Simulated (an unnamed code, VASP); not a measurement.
# GaP: VASP beside the unnamed code

File INCAR:

```
PREC     = Accurate       # precision mode
ENCUT    = 520            # plane-wave cutoff, eV
EDIFF    = 1E-6           # SCF threshold, eV
ISMEAR   = 0              # smearing method
SIGMA    = 0.02           # smearing width, eV
LREAL    = False          # projectors in reciprocal space
LASPH    = True           # aspherical terms in the spheres
NELM     = 60             # most SCF steps
ALGO     = Normal         # electronic algorithm
ISIF     = 2              # what is computed and relaxed
LWAVE    = False          # write WAVECAR
LCHARG   = False          # write CHGCAR
GGA      = PE             # functional
NBANDS   = 26             # bands
```

The input KPOINTS:

```
Automatic mesh
0
Gamma
  9 9 4
```

The input POSCAR:

```
GaP
1.0
    3.8417188846      0.0000000000      0.0000000000
   -1.9208594423      3.3270261483      0.0000000000
    0.0000000000      0.0000000000      6.3329327300
Ga P
2 2
Direct
    0.6675595636      0.3367538021      0.5069107132
    0.3333333300      0.6666666700      0.0000544900
    0.6666666700      0.3333333300      0.8739455100
    0.3333333300      0.6666666700      0.3739455100
```

Input for the unnamed code:

```yaml
crystal:
  lattice:
    - [3.8417188846, 0.0, 0.0]
    - [-1.9208594423, 3.3270261483, 0.0]
    - [0.0, 0.0, 6.33293273]
  atoms:
    - { symbol: Ga, position: [0.6675595636, 0.3367538021, 0.5069107132] }
    - { symbol: Ga, position: [0.33333333, 0.66666667, 5.449e-05] }
    - { symbol: P, position: [0.66666667, 0.33333333, 0.87394551] }
    - { symbol: P, position: [0.33333333, 0.66666667, 0.37394551] }
basis:
  ecutwfc: 420
kpoints:
  mp_grid: { grid: [9, 9, 4] }
hamiltonian:
  xc: pbe
scf:
  occupations: { method: gaussian, width: 0.02 }
output:
  forces: true
  stress: true
  eigenvalues: true
```

Change from the starting cell: one atom moved.

Alike in both runs: task single point; functional PBE; k mesh 9 × 9 × 4; occupations gaussian, width 0.02 eV; no spin polarisation.

|  | VASP | unnamed code |
| --- | --- | --- |
| version | VASP 6.6.1 | unnamed code |
| potentials or method | VASP PAW PBE potentials, release 64 (Ga_d, P) | scalar-relativistic, plane waves, PAW |
| plane-wave cutoff (eV) | 520 | 420 |
| valence electrons in the cell | 36 | 36 |

|  | VASP | unnamed code | unnamed code less VASP |
| --- | --- | --- | --- |
| gap on the k mesh at the Fermi level (eV) | 1.35 | 1.35 | +0.002 |
| least direct gap on the mesh (eV) | 1.35 | 1.35 | +0.002 |
| pressure (GPa) | 2.5 | 2.5 | +0.02 |
| largest component of the traceless stress (GPa) | 0.78 | 0.79 | +0.010 |
| rms of the force components (eV/Å) | 0.192 | 0.192 | +0.0006 |

Atom by atom the forces differ by 0.001 eV/Å (rms over components).

Caveats: an odd mesh through Γ misses points on the zone boundary, where band edges often lie.

Run times:

|  | VASP | unnamed code |
| --- | --- | --- |
| wall time | not given | 13 s |
| run on | 1 core | 1 thread |
| processor | AMD EPYC 7R43 (Zen 3) | not recorded |
| launch command | `mpirun -np 1 vasp_std > vasp.out` | `dft run input.yaml --threads 1 --pin off --max-ram 1331MiB --backend cpu --events-out ev --progress --plain --runs-dir out` |

Each run was timed once on a shared host, so it is rough. A run may also have computed things that aren't shown. The unnamed code was a development build.
